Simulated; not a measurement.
Method: r²SCAN, scalar-relativistic; no spin polarisation; PAW, 500 eV, 6×6×6 k-mesh, Gaussian smearing of 0.05 eV. The datasets are the program's generated set soft_2.

The calculation on Na2X, where X is one element, gave:

| Quantity | Value |
| --- | --- |
| Space group | I4/mcm (No. 140) |
| Conventional cell | a = 7.353 Å, b = 7.353 Å, c = 5.550 Å, α = 90.00°, β = 90.00°, γ = 90.00° |
| Volume | 25.01 Å³/atom |
| Band gap | zero (metallic) |
| Density of states at the Fermi level | 0.30 states/(eV·atom) |
| Bader charges | Na 0.71; X -1.43 e |
| Formation energy from the elements (0 K, uncorrected) | -0.29 eV/atom |
| Bulk modulus (Birch–Murnaghan) | 26 GPa |

Sites: Na on 8h, X on 4a.

Problem. Which element is X?
A. Hg
B. Ir
C. Au
D. Tl

Solution. C. X is Au, so the compound is Na2Au.

The chain of runs began from a cell as deposited in COD, expanded in volume.

No spin–orbit coupling, a notable omission for heavy elements.

Wall-clock times with 6 atoms in the input, where recorded: r2SCAN fixed-volume relaxation (5 runs), 17 to 20 s each; r2SCAN single point, 46 s. They ran on 4 threads of Arm Neoverse V2. This isn't a like-for-like benchmark. The hosts were shared, and the program was a development build.
